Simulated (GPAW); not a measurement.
# HgS (Fm-3m) in GPAW: settings compared, part 2 of 2

GPAW 26.7.0. The steps go on from the part before.

## 3. Band structure, r2SCAN, spin-orbit coupling, no magnetisation

run.py

```python
import numpy as np
from ase import Atoms
from ase.dft.bandgap import bandgap
from ase.io import write
from ase.units import GPa
from gpaw import GPAW, PW
from gpaw.spinorbit import soc_eigenstates

atoms = Atoms(['Hg', 'S'],
              cell=[[0.0, 2.790765, 2.790765],
                    [2.790765, 0.0, 2.790765],
                    [2.790765, 2.790765, 0.0]],
              scaled_positions=[[0.0, 0.0, 0.0],
                                [0.5, 0.5, 0.5]],
              pbc=True)

calc = GPAW(mode=PW(600),
            xc='MGGA_X_R2SCAN+MGGA_C_R2SCAN',
            kpts={'size': (7, 7, 7), 'gamma': True},
            occupations={'name': 'fermi-dirac', 'width': 0.05},
            nbands=18,
            convergence={'density': 1e-05, 'energy': 1e-05},
            maxiter=150,
            txt='gpaw.txt')
atoms.calc = calc
energy = atoms.get_potential_energy()
forces = atoms.get_forces()
stress = atoms.get_stress()
calc.write('gs.gpw')
write('result.traj', atoms)
print(f'Energy: {energy:.6f} eV')
print('Forces (eV/A):')
print(forces.round(4))
print('Stress (GPa):', (stress / GPa).round(3))
print('Fermi level:', round(calc.get_fermi_level(), 4), 'eV')
print(f'Gap: {bandgap(calc)[0]:.4f} eV, direct: {bandgap(calc, direct=True)[0]:.4f} eV')

path = atoms.cell.bandpath('GXWKGLUWLK,UX', npoints=80, eps=1e-4)
bs_calc = calc.fixed_density(kpts=path, symmetry='off', nbands=29,
                             convergence={'bands': 'CBM+6.0', 'eigenstates': 1e-6}, txt='bands.txt')
bs = bs_calc.band_structure()
bs.write('bs.json')
print(f'Gap on the path: {bandgap(bs_calc)[0]:.4f} eV')

soc = soc_eigenstates(bs_calc, theta=90, phi=45, ignore_xc_potential=True)
np.savetxt('soc_bands.dat', soc.eigenvalues(), fmt='%.4f')
mesh = soc_eigenstates('gs.gpw', theta=90, phi=45, ignore_xc_potential=True)
np.savetxt('soc_mesh.dat', mesh.eigenvalues(), fmt='%.4f')
print('Fermi level with spin-orbit coupling:', round(mesh.fermi_level, 4), 'eV')
```

Potentials or basis: GPAW PAW data sets (gpaw-data 1.2.1), pw.

Started as:

```bash
$ OMP_NUM_THREADS=1 python run.py
```

The run converged. Its results:

```
Free energy             : -25.4643 eV
Pressure                : -1.7 GPa
Band gap along the path : none (metal or under the smearing width)
```

Levels at the corners of the path, in eV from the Fermi level:
```tsv
point	band 20	band 21	band 22	band 23	band 24	band 25	band 26	band 27	band 28
Γ	-1.51	-1.26	-1.26	-1.26	-1.26	-0.48	-0.48	9.86	9.86
X	-4.48	-2.69	-2.69	-2.43	-2.43	-1.34	-1.34	6.97	6.97
W	-3.59	-3.43	-3.43	-3.24	-3.24	2.39	2.39	6.69	6.69
K	-4.07	-3.73	-3.73	-1.55	-1.55	1.09	1.09	6.72	6.72
Γ	-1.51	-1.26	-1.26	-1.26	-1.26	-0.48	-0.48	9.86	9.86
L	-4.85	0.00	0.00	0.11	0.11	3.43	3.43	5.20	5.20
U	-4.07	-3.73	-3.73	-1.55	-1.55	1.09	1.09	6.72	6.72
W	-3.59	-3.43	-3.43	-3.24	-3.24	2.39	2.39	6.69	6.69
L	-4.85	0.00	0.00	0.11	0.11	3.43	3.43	5.20	5.20
K	-4.07	-3.73	-3.73	-1.55	-1.55	1.09	1.09	6.72	6.72
U	-4.07	-3.73	-3.73	-1.55	-1.55	1.09	1.09	6.72	6.72
X	-4.48	-2.69	-2.69	-2.43	-2.43	-1.34	-1.34	6.97	6.97
```

Caveat: spin-orbit coupling was added after a scalar SCF, so levels and gaps hold it while energy, forces, pressure and moments don't; this program's spin-orbit splittings come out too wide for heavy elements; the PAW data sets were made with another functional, which shifts forces and pressure a little.

## 4. Equation of state, PBE

run.py

```python
from ase.eos import EquationOfState
from ase.io import Trajectory, read
from ase.units import GPa
from gpaw import GPAW, PW, setup_paths

setup_paths.insert(0, '.')

atoms = read('HgS.xyz')

traj = Trajectory('eos.traj', 'w')
volumes, energies = [], []
for x in [0.94, 0.96, 0.98, 1.0, 1.02, 1.04, 1.06]:
    a = atoms.copy()
    a.set_cell(atoms.cell * x**(1 / 3), scale_atoms=True)
    calc = GPAW(mode=PW(600),
                xc='PBE',
                kpts={'size': (7, 7, 7), 'gamma': True},
                occupations={'name': 'fermi-dirac', 'width': 0.05},
                nbands=18,
                convergence={'density': 1e-05, 'energy': 1e-05},
                maxiter=150,
                txt=f'eos-{x:.2f}.txt')
    a.calc = calc
    energies.append(a.get_potential_energy(force_consistent=True))
    volumes.append(a.get_volume())
    p = -a.get_stress()[:3].mean() / GPa
    calc.write(f'eos-{x:.2f}.gpw')
    traj.write(a)
    print(f'{x:.2f} {volumes[-1]:10.4f} A^3 {energies[-1]:14.6f} eV {p:9.3f} GPa', flush=True)

v0, e0, B = EquationOfState(volumes, energies, eos='birchmurnaghan').fit()
print(f'V0 = {v0:.4f} A^3, E0 = {e0:.6f} eV, B0 = {B / GPa:.2f} GPa')
```

HgS.xyz

```xyz
2
Lattice="0.0000000000 2.7907650000 2.7907650000 2.7907650000 0.0000000000 2.7907650000 2.7907650000 2.7907650000 0.0000000000" Properties=species:S:1:pos:R:3 pbc="T T T"
Hg     0.0000000000      0.0000000000      0.0000000000
S      2.7907650000      2.7907650000      2.7907650000
```

Potentials or basis: PAW data sets generated in the run's folder for this functional, pw.

Started as:

```bash
$ gpaw-setup -f PBE Hg S
$ OMP_NUM_THREADS=1 python run.py
```

Hardware: 1 thread of Arm Neoverse V2, shared host.

The run converged. Its results:

| Item | Value |
| --- | --- |
| Equilibrium volume | 21.72 Å³/atom |
| Bulk modulus | 67 GPa |
| Pressure derivative of the bulk modulus | 5.2 |

Energy against volume, from the lowest point:
```
volume (Å³/atom)  energy (meV/atom)
          20.431              18.13
          20.866               7.62
          21.301               1.77
          21.736               0.00
          22.170               1.89
          22.605               6.97
          23.040              14.89
```

The run has no spin-orbit coupling, so splittings on Hg are missing.

## 5. The runs side by side

| task | level | potentials or basis | spin | band path | band points | spin axis theta (degrees) | spin axis phi (degrees) | V0 of scaled cells (Å³/atom) | B0 (GPa) |
| --- | --- | --- | --- | --- | --- | --- | --- | --- | --- |
| equation of state | PBE+D4 | GPAW PAW data sets (gpaw-data 1.2.1), pw | off | - | - | - | - | 20.88 | 76 |
| band structure | r2SCAN | GPAW PAW data sets (gpaw-data 1.2.1), pw | SOC, no magnetisation | GXWKGLUWLK,UX | 80 | 90 | 45 | - | - |
| equation of state | PBE | PAW data sets generated in the run's folder for this functional, pw | off | - | - | - | - | 21.72 | 67 |

Alike in all rows: cell as given; k mesh 7 × 7 × 7; cutoff (eV) 600; smearing fermi-dirac 0.05 eV.

Caveats: spin-orbit coupling was added after a scalar SCF, so levels and gaps hold it while energy, forces, pressure and moments don't (some runs); this program's spin-orbit splittings come out too wide for heavy elements (some runs); the PAW data sets were made with another functional, which shifts forces and pressure a little (some runs).

Absolute energies hang on the potentials; compare differences alone.
